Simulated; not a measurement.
# Ag (Fm-3m): further runs, part 2 of 3

The steps go on from the part before.

## 3. Band structure, revPBE-LDA, collinear spin, ferromagnetic start (cell squeezed)

File input.yaml:

```yaml
crystal:
  lattice:
    - [0.0, 1.896321118, 1.896321118]
    - [1.896321118, 0.0, 1.896321118]
    - [1.896321118, 1.896321118, 0.0]
  atoms:
    - { symbol: Ag, position_ang: [0.0, 0.0, 0.0], spin: 1.0 }
kpoints:
  mp_grid: { grid: [11, 11, 11] }
  band_path:
    path:
      - [0.0, 0.0, 0.0]
      - [0.5, 0.0, 0.5]
      - [0.5, 0.25, 0.75]
      - [0.375, 0.375, 0.75]
      - [0.0, 0.0, 0.0]
      - [0.5, 0.5, 0.5]
      - [0.625, 0.25, 0.625]
      - [0.5, 0.25, 0.75]
    npoints: 10
scf:
  occupations: { method: gaussian, width: 0.1 }
  lower_state_search: "off"
  mixing: { algorithm: anderson, beta: 0.7 }
hamiltonian:
  xc: { exchange: revpbe, correlation: lda }
  pseudopotentials: { kind: all_electron, datasets: crystal }
magnetization:
  spin_polarized: true
  initial_magnetization: 1.0
  spin_locking: { lock_magnetization: hard }
output:
  forces: true
  stress: true
  eigenvalues: true
  elf: true
  volumetric_format: npy
```

Potentials or basis: all-electron PAW datasets made for the crystal.

On the command line:

```bash
$ dft run input.yaml --threads 1 --pin off --max-ram 2560MiB --backend cpu --events-out ev --progress --plain --runs-dir out
```

Output:

```text
Warning: This run holds its total moment fixed (magnetization.spin_locking.lock_magnetization: hard) and mixes its density by anderson or broyden (scf.mixing.algorithm, typed or taken by auto). Slabs with a fixed moment have converged under broyden above another state at the same moment, at the default mixing steps and at smaller ones, and under scf.lower_state_search: standard, light or off a state that such a mixer converges on is not tested for a lower one by that SCF's own steps. That does not show the result to be wrong. Run the deck again under scf.mixing.algorithm: msr1 (scf.max_iter of 400 or more; without the keys that msr1 refuses, which its refusal names) and compare the two as scf.mixing.restart in the input reference says. Such a run need not converge: where no other run does, the state stands unchecked
Warning: RAYON_NUM_THREADS=1 ignored (pool sized by the plan → 1); use --threads N
hamiltonian.pseudopotentials.datasets: crystal makes datasets for this crystal and solves the spheres of its atoms anew in each pass: cutoff 280.0 eV, the density's 1120.0 eV; for an error of 0.50 meV an atom under PBE, 0.5 meV for the cell; an energy difference from a run of another recipe may be off by several times the error for the cell, under r2SCAN by more, where some 0.1 meV an atom stays at smaller errors; Ag in spheres of 1.339 Å, 19 of its electrons in bands
Engine: dft, x86_64-unknown-linux-gnu
Pseudopotentials: kind: all_electron
Pseudopotential: Ag, paw, valence charge 19, recommended cutoff 280 eV (normal), crystal/all_electron/pbe/scalar/gaussian/Ag, Koelling and Harmon's equation, gaussian nucleus
Functional definition: unnamed
  exchange = pbe_x(kappa = 1.245)
  correlation = pw_c
Crystal: 1 atoms, lattice volume = 13.638 Å³
Basis set: ecut = 280 eV, 137 PW (Γ), exchange–correlation on 30×30×30 points (8 copies of the dense FFT grid, shifted against one another)
Bands: 14, of which v1, the nominal top of the filled ones, is band 10 counted from 1 (9 counted from 0)
Symmetry: 48 space group operations
Space group: Fm-3m (ITA 225), of the structure as read, at distance tolerance 2.4e-5 Å
Magnetic group: BNS 225.116 (UNI 1618), of the structure as read, at distance tolerance 2.4e-5 Å
k-points: 56 of 1331
Non-local potential: Ag, projectors of the file, l = 0: 2, l = 1: 2, l = 2: 2
PAW form: soft (Blöchl's): semilocal exchange-correlation on the pseudo side does not see the compensation charge
PAW one-centre angular grid: Ag, 590 points (default); XC on its mesh's 1867 points in the sphere
Initial density: superposition of atomic densities (chi_scale 0.1, normalization cell)
Starting moments: Σ|m| = 1 μB on 1 of 1 site
Initial wavefunctions: pseudopotential atomic-orbital guess
Functional: x = revpbe(κ = 1.245, μ = 0.2195149727645171), c = lda
iter 1 solved again at ethr=6.70e-3 eV; its pass at ethr=1.00e-1 eV (dr2=1.27e0 eV) is discarded
SCF iter   1: F=—  HF=-144712.379657 eV  |F-HF|=—  |Δ(HF+E_count)|=         —  Δρ=8.33e-2 (↑8.33e-2 ↓2.02e-2)  dr2=1.32e0  dr2_m=1.29e-1  M=1.000 μB ∫|m|=1.000 μB  β_m=2.80  ethr=6.70e-3  ⟨swp⟩=2.2  Hψ=8222  notcnv=0
preconditioner: auto → none  [metal: Δε(μ)=0.045 eV  Ē_g=17.724 eV  σ=0.100 eV  W_gap=0.25  n_scr=8 (ndim 8)  ℏωp=33.3 eV  f_vac=0.000  D(μ)=1.33/eV (n_scr^D=14)  sad-step TF]
iter 2 solved again at ethr=3.86e-4 eV; its pass at ethr=6.70e-3 eV (dr2=7.33e-2 eV) is discarded
SCF iter   2: F=—  HF=-144711.462500 eV  |F-HF|=—  |Δ(HF+E_count)|=   9.17e-1  Δρ=4.77e-2 (↑2.88e-2 ↓4.77e-2)  dr2=7.37e-2  dr2_m=1.77e-1  M=1.000 μB ∫|m|=1.000 μB  β_m=2.80  ethr=3.86e-4  ⟨swp⟩=2.0  Hψ=6891  notcnv=0  κ⁻¹=1.0e0(r=1)
SCF iter   3: F=—  HF=-144711.577882 eV  |F-HF|=—  |Δ(HF+E_count)|=   1.15e-1  Δρ=4.99e-2 (↑4.99e-2 ↓4.57e-2)  dr2=5.76e-3  dr2_m=2.85e-1  M=1.000 μB ∫|m|=1.000 μB  β_m=2.80  ethr=3.86e-4  ⟨swp⟩=3.0  Hψ=4305  notcnv=0  κ⁻¹=3.7e-1(r=2)
SCF iter   4: F=—  HF=-144712.015871 eV  |F-HF|=—  |Δ(HF+E_count)|=   4.38e-1  Δρ=1.17e-2 (↑1.17e-2 ↓8.52e-3)  dr2=8.74e-4  dr2_m=1.25e-2  M=1.000 μB ∫|m|=1.000 μB  β_m=2.80  ethr=3.03e-5  ⟨swp⟩=3.0  Hψ=4220  notcnv=0  κ⁻¹=2.9e-2(r=3)
SCF iter   5: F=—  HF=-144712.077278 eV  |F-HF|=—  |Δ(HF+E_count)|=   6.14e-2  Δρ=4.18e-3 (↑3.83e-3 ↓4.18e-3)  dr2=5.09e-3  dr2_m=4.75e-4  M=1.000 μB ∫|m|=1.000 μB  β_m=2.80  ethr=4.60e-6  ⟨swp⟩=3.0  Hψ=3766  notcnv=0  κ⁻¹=2.9e-2(r=3)
SCF iter   6: F=—  HF=-144712.076049 eV  |F-HF|=—  |Δ(HF+E_count)|=   1.23e-3  Δρ=2.96e-3 (↑2.96e-3 ↓2.57e-3)  dr2=4.97e-5  dr2_m=9.44e-4  M=1.000 μB ∫|m|=1.000 μB  β_m=2.80  ethr=4.60e-6  ⟨swp⟩=3.0  Hψ=3991  notcnv=0  κ⁻¹=9.8e-4(r=4)
SCF iter   7: F=—  HF=-144712.078408 eV  |F-HF|=—  |Δ(HF+E_count)|=   2.36e-3  Δρ=2.35e-3 (↑2.35e-3 ↓2.32e-3)  dr2=9.29e-5  dr2_m=6.53e-4  M=1.000 μB ∫|m|=1.000 μB  β_m=2.80  ethr=2.61e-7  ⟨swp⟩=3.5  Hψ=4821  notcnv=0  κ⁻¹=9.8e-4(r=4)
SCF iter   8: F=—  HF=-144712.080169 eV  |F-HF|=—  |Δ(HF+E_count)|=   1.76e-3  Δρ=6.54e-4 (↑6.26e-4 ↓6.54e-4)  dr2=2.00e-5  dr2_m=4.52e-5  M=1.000 μB ∫|m|=1.000 μB  β_m=2.80  ethr=2.61e-7  ⟨swp⟩=3.1  Hψ=3734  notcnv=0  κ⁻¹=1.2e-5(r=5)
SCF iter   9: F=—  HF=-144712.080285 eV  |F-HF|=—  |Δ(HF+E_count)|=   1.16e-4  Δρ=3.32e-4 (↑2.76e-4 ↓3.32e-4)  dr2=7.25e-6  dr2_m=9.57e-6  M=1.000 μB ∫|m|=1.000 μB  β_m=2.80  ethr=1.05e-7  ⟨swp⟩=3.0  Hψ=3722  notcnv=0  κ⁻¹=5.4e-6(r=6)
SCF iter  10: F=—  HF=-144712.080333 eV  |F-HF|=—  |Δ(HF+E_count)|=   4.84e-5  Δρ=4.34e-5 (↑3.85e-5 ↓4.34e-5)  dr2=4.65e-8  dr2_m=1.95e-7  M=1.000 μB ∫|m|=1.000 μB  β_m=2.80  ethr=3.82e-8  ⟨swp⟩=3.0  Hψ=3373  notcnv=0  κ⁻¹=5.0e-7(r=7)
SCF iter  11: F=—  HF=-144712.080334 eV  |F-HF|=—  |Δ(HF+E_count)|=   5.91e-7  Δρ=2.52e-5 (↑2.44e-5 ↓2.52e-5)  dr2=8.73e-9  dr2_m=7.41e-8  M=1.000 μB ∫|m|=1.000 μB  β_m=2.80  ethr=2.45e-10  ⟨swp⟩=3.7  Hψ=3841  notcnv=0  κ⁻¹=6.2e-7(r=7)
SCF iter  12: F=—  HF=-144712.080370 eV  |F-HF|=—  |Δ(HF+E_count)|=   3.57e-5  Δρ=5.27e-5 (↑5.27e-5 ↓4.88e-5)  dr2=1.91e-9  dr2_m=3.20e-7  M=1.000 μB ∫|m|=1.000 μB  β_m=2.80  ethr=4.59e-11  ⟨swp⟩=4.0  Hψ=3995  notcnv=0  κ⁻¹=6.2e-7(r=7)
SCF iter  13: F=—  HF=-144712.080369 eV  |F-HF|=—  |Δ(HF+E_count)|=   1.83e-7  Δρ=4.78e-5 (↑4.65e-5 ↓4.78e-5)  dr2=2.51e-9  dr2_m=2.78e-7  M=1.000 μB ∫|m|=1.000 μB  β_m=2.80  ethr=1.01e-11  ⟨swp⟩=4.0  Hψ=4702  notcnv=0  κ⁻¹=2.4e-7(r=7)
iter 14 did not close the SCF: its close was put off for a magnetic moment that had not settled (scf_convergence_deferred on its scf_iter line)
SCF iter  14: F=-144712.080371 eV  HF=-144712.080371 eV  |F-HF|=3.01e-8  |Δ(HF+E_count)|=   1.67e-6  Δρ=5.97e-6 (↑5.70e-6 ↓5.97e-6)  dr2=1.17e-10  dr2_m=4.14e-9  M=1.000 μB ∫|m|=1.000 μB  β_m=2.80  ethr=1.01e-11  ⟨swp⟩=4.0  Hψ=4636  notcnv=0  κ⁻¹=1.2e-6(r=7)
iter 15 did not close the SCF: its close was put off for a magnetic moment that had not settled (scf_convergence_deferred on its scf_iter line)
SCF iter  15: F=-144712.080371 eV  HF=-144712.080371 eV  |F-HF|=1.54e-8  |Δ(HF+E_count)|=   1.57e-8  Δρ=3.40e-6 (↑3.40e-6 ↓3.32e-6)  dr2=5.83e-11  dr2_m=1.39e-9  M=1.000 μB ∫|m|=1.000 μB  β_m=2.80  ethr=1.00e-12  ⟨swp⟩=4.0  Hψ=4025  notcnv=0  κ⁻¹=3.5e-6(r=7)
SCF iter  16: F=-144712.080371 eV  HF=-144712.080371 eV  |F-HF|=8.15e-10  |Δ(HF+E_count)|=   1.53e-8  Δρ=1.06e-6 (↑1.06e-6 ↓1.02e-6)  dr2=2.43e-12  dr2_m=1.32e-10  M=1.000 μB ∫|m|=1.000 μB  ethr=1.00e-12  ⟨swp⟩=3.6  Hψ=3821  notcnv=0
SCF 1 converged in 16 iterations: F = -144712.080368 eV  dr2 = 2.43e-12
NSCF: frozen V_eff on 71 k-points
this state was not tested for a lower state beside it, because the mixer in use, unlike msr1, does not test its closes by its own steps (another_mixer; see scf.mixing.algorithm and scf.lower_state_search)
SCF converged after 16 iterations
Magnetization: 1.0000 μB (10.0000 up, 9.0000 down)
Absolute magnetization: 1.0000 μB (∫|ρ↑−ρ↓|)
Spin contamination: -0.0546 ħ² per cell (⟨S²⟩ above its minimum at these occupations)
Per-site moments (μB) at R_I (Å): [(0.6636988572031599, 1.1062437555221705)]
Free energy (F): -144712.080368 eV
Harris-Foulkes:  -144712.080368 eV  (|F-HF|=8.15e-10)
Internal energy: -144712.075628 eV  (E = F + TS)
E sigma→0 (E₀):  -144712.077998 eV
Entropy (-TS):   -0.004740 eV (-4.740 meV/atom)
Past the cutoff: the bands carry plane waves up to 1.75 times it, of which those up to 1.5 times it add -0.001005 eV an atom, each by itself; the spheres take 0.000673 eV an atom off the energy for waves past 1.75 times it
By the cutoff:   a pressure is off by up to 0.014 GPa (1.2 times the spheres' own share and the shells' term, over an atom's volume, and 0.004 GPa: a bound that held against runs at twice the plane waves)
Past the cutoffs: a stress includes 0.0042 GPa for waves and charges beyond them, in addition to the slope of what the spheres take
In the spheres:  the bands' charges fall short by 2.3e-6 e at most (sound up to 1e-3)
Fermi energy:    25.865227 (↑ 29.855311, ↓ 21.875144) eV
--- Per-component energies (eV) ---
  E_band       = -106.979775
  E_kinetic    = 191.887242
  E_local      = -1504.722108  (includes V_loc(G=0)·N_el)
  E_nonlocal   = 84.317378
  E_hartree    = 832.440287
  E_xc         = -61.225130
  E_vxc        = -79.173765  (∫ρ·V_xc dr)
  E_paw        = -146256.579063  (= ΣΔE_a)
  E_vpaw       = -5608.027158  (= ΣTr[D̂ρ^β])
  E_ewald      = -3142.052261
  E_smearing   = -0.004740  (= −TS)
  E_closure    = 5143.858027  (closes the sum)
  Σ components = -144712.080368   (vs F -144712.080368, Δ=0.00e0)
  The terms above E_closure are by the made datasets' own strengths, without shells solved beside the bands.
--- Forces (eV/Å), atoms counted from 1 ---
  atom   1  Ag     0.00000000    -0.00000000     0.00000000
  max |Σ_I F_I| component: 3.08e-32 eV/Å
--- Stress (GPa, compression-positive) ---
       92.592416      -0.000000      -0.000000
        0.000000      92.592416       0.000000
        0.000000       0.000000      92.592416
  P = ⅓ Tr σ = 92.5924 GPa (925.924 kbar)
--- Band table (eV; the first three rows and the last of 112) ---
  k-point 0 ↑: bands = ["-68.2582", "-31.5216", "-31.5216", "-31.5216", "15.2348", "18.7196", "18.7196", "18.7196", "20.2541", "20.2541", "40.9290", "45.7566"]
  k-point 1 ↑: bands = ["-68.2542", "-31.5522", "-31.5260", "-31.5260", "15.5422", "18.6364", "18.8162", "18.8162", "20.2152", "20.2152", "41.1635", "44.0238"]
  k-point 2 ↑: bands = ["-68.2435", "-31.6341", "-31.5378", "-31.5378", "16.3079", "18.5861", "18.9923", "18.9923", "20.2173", "20.2173", "40.2117", "42.2192"]
  k-point 55 ↓: bands = ["-67.8166", "-31.4102", "-31.3901", "-31.2863", "18.0090", "18.6110", "19.1852", "20.6322", "21.9995", "31.9787", "32.1352", "34.4462"]
```

It took 25 s on 1 thread of Intel Xeon Platinum 8375C at 2.90GHz (Ice Lake), shared host; peak memory 0.56 GiB.

What came out:

```yaml
Free_energy: -144712.0804 eV
Pressure: 92.6 GPa
Absolute_moment: 1.00 μB per cell
Site_moments: Ag +0.66 μB
```

Caveat: the total moment is fixed, so each spin has its own Fermi level.

## 4. Band structure, BLYP, non-collinear spin, ferromagnetic start (cell strained at random at fixed volume)

File input.yaml:

```yaml
crystal:
  lattice:
    - [0.020388, 2.020947, 1.983243]
    - [2.052066, -0.020764, 2.024395]
    - [2.06628, 2.076314, -0.034979]
  atoms:
    - { symbol: Ag, position_ang: [0.0, 0.0, 0.0], spin: 0.5, spin_axis: [0.0, 0.0, 1.0] }
kpoints:
  mp_grid: { grid: [8, 8, 8] }
  band_path:
    path: [[0.0, 0.0, -0.5], [0.0, 0.0, 0.0], [0.5, 0.5, 0.5]]
    npoints: 6
scf:
  occupations: { method: gaussian, width: 0.1 }
hamiltonian:
  xc: blyp
  pseudopotentials: { kind: all_electron, lapw: { basis_error: 0.001 } }
magnetization:
  noncollinear: true
output:
  forces: true
  stress: true
  eigenvalues: true
```

Potentials or basis: all-electron LAPW, scalar-relativistic.

On the command line:

```bash
$ dft run input.yaml --threads 1 --pin off --max-ram 2560MiB --backend cpu --events-out ev --progress --plain --runs-dir out
```

Run time: 2.8 min. Hardware: 1 thread of Intel Xeon Platinum 8375C at 2.90GHz (Ice Lake), shared host; peak memory 0.86 GiB.

The run converged. Its results:

```yaml
Free_energy: -144671.4068 eV
Pressure: 12.9 GPa
Band_gap_on_the_k_mesh: none (metal or under the smearing width)
Band_gap_along_the_path: 3.36 eV, indirect (least direct gap 3.61 eV)
Net_moment: 0.00 μB per cell
Absolute_moment: 0.00 μB per cell
```

Stress tensor (GPa, compression positive):
```
13.31 -0.99  0.02
-0.99 12.24  1.47
 0.02  1.47 13.17
```

Levels at the corners of the path, in eV from the Fermi level:
| point | band 18 | band 19 | band 20 | band 21 | band 22 | band 23 |
| --- | --- | --- | --- | --- | --- | --- |
| X | -2.94 | -0.36 | -0.36 | 3.25 | 3.25 | 15.72 |
| Γ | -3.82 | -3.71 | -3.71 | 16.16 | 16.16 | 18.91 |
| Y | -2.88 | -0.11 | -0.11 | 3.72 | 3.72 | 15.44 |

Moments on the atoms (μB; x, y, z):
```
Ag  0.00 0.00 0.00
```

Caveat: the k mesh is thin for a metal, which can move the energy by tens of meV per atom; the starting moments weren't kept.

[end of part 2 of 3]
